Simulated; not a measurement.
InGaP2 (R3m), generalised stacking fault

Theory: DFT PBEsol, scalar-relativistic, plane waves, PAW. The runs took a 420 eV cutoff, a Γ-centred 9×9×2 mesh and Gaussian smearing (0.05 eV). No spin polarisation. Energies are free energies at this smearing, counted from the undisturbed cell; pressure is positive in compression.

Reference structure (as given, not relaxed at this level; it stands at -2.6 GPa, and it needn't be the usual structure):

```
In Ga P
1.0
    -2.02737   -3.51151    0.00000
     2.02737   -3.51151    0.00000
     0.00000    0.00000   19.90303
In Ga P
3 3 6
Direct
  0.00000 0.00000 0.26850
  0.33333 0.33333 0.60183
  0.66667 0.66667 0.93516
  0.00000 0.00000 0.76847
  0.33333 0.33333 0.10180
  0.66667 0.66667 0.43514
  0.00000 0.00000 0.88782
  0.33333 0.33333 0.22116
  0.66667 0.66667 0.55449
  0.00000 0.00000 0.39821
  0.33333 0.33333 0.73154
  0.66667 0.66667 0.06487
```

The cut lies on the cell's a–b face, a (0 0 -1) plane (indices in the standard cell, whose axes needn't be the Cartesian ones shown) of area 14.24 Å², between layers 2.58 Å apart. Vector c is tilted by f times 1·a + 1·b (length 7.023 Å) with the atoms' Cartesian places fixed: one unrelaxed fault a cell.

| f | γ (mJ/m²) |
| --- | --- |
| 0.0000 | 0 |
| 0.0833 | 136 |
| 0.1667 | 564 |
| 0.2500 | 1132 |
| 0.3333 | 1411 |
| 0.4167 | 1239 |
| 0.5000 | 1047 |
| 0.5833 | 1031 |
| 0.6667 | 1088 |
| 0.7500 | 932 |
| 0.8333 | 500 |
| 0.9167 | 127 |

(1) Predict the gap on the mesh (eV) at each point.

Results:

(1)
| f | gap on the mesh (eV) |
| --- | --- |
| 0.0000 | 0.48 |
| 0.0833 | 0.45 |
| 0.1667 | 0.37 |
| 0.2500 | 0.21 |
| 0.3333 | 0.09 |
| 0.4167 | 0.17 |
| 0.5000 | 0.25 |
| 0.5833 | 0.22 |
| 0.6667 | 0.15 |
| 0.7500 | 0.16 |
| 0.8333 | 0.37 |
| 0.9167 | 0.45 |

Cost: 12 runs of about 25 core-minutes in all, on Intel Xeon Platinum 8259CL (Skylake/Cascade Lake) (shared hosts).